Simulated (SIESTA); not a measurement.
Crystal: Sn2Pt.

```xyz
3
Lattice="0.0000 3.2125 3.2125 3.2125 0.0000 3.2125 3.2125 3.2125 0.0000" Properties=species:S:1:pos:R:3 pbc="T T T"
Pt    0.0000    0.0000    0.0000
Sn    4.8187    4.8187    4.8187
Sn    1.6062    1.6062    1.6062
```

```yaml
Program: SIESTA 5.4.2
Task: relaxation of cell and atoms
Functional: PBE
Potentials_or_basis: PseudoDojo 0.4 standard (PBE files)
Basis: DZP (energy shift 0.003 Ry; two zetas on semicore shells)
Grid_cutoff: 800 Ry
Energy_shift: 0.003 Ry
k_mesh: 5 × 5 × 5
Occupations: fermi-dirac, width 0.05 eV
Spin: no spin polarisation
```

At the start: pressure 7.7 GPa; volume 22.10 Å³/atom.

Q: How do energy, volume and symmetry change on relaxing?

A: Over 4 steps the energy falls by 35.7 meV/atom and the volume is 23.77 Å³/atom (+7.6 %); space group Fm-3m (No. 225, to 0.05 Å).

The path:
```tsv
step	energy change (eV)	largest force (eV/Å)	pressure (GPa)	volume (Å³)
1	0.0000	0.0000	7.69	66.31
2	-0.0812	0.0001	3.64	68.63
3	-0.1002	0.0002	-1.44	72.46
4	-0.1072	0.0002	-0.08	71.32
```

Final structure:
```xyz
3
Lattice="0.0001 3.2915 3.2915 3.2915 0.0001 3.2915 3.2915 3.2915 0.0001" Properties=species:S:1:pos:R:3 pbc="T T T"
Pt    0.0000    0.0000    0.0000
Sn    4.9373    4.9373    4.9373
Sn    1.6458    1.6458    1.6458
```

Caveat: short orbitals over semicore shells can move pressures by several GPa; the basis of atomic orbitals isn't converged, which shifts pressures, moduli and gaps.

The PBE cell relaxation behind this (3 atoms in its input) needed 4.5 min of wall time on one thread of Arm Neoverse V2. Launch command: `siesta < Sn2Pt.fdf > Sn2Pt.out 2>&1`. The host was shared with other jobs.
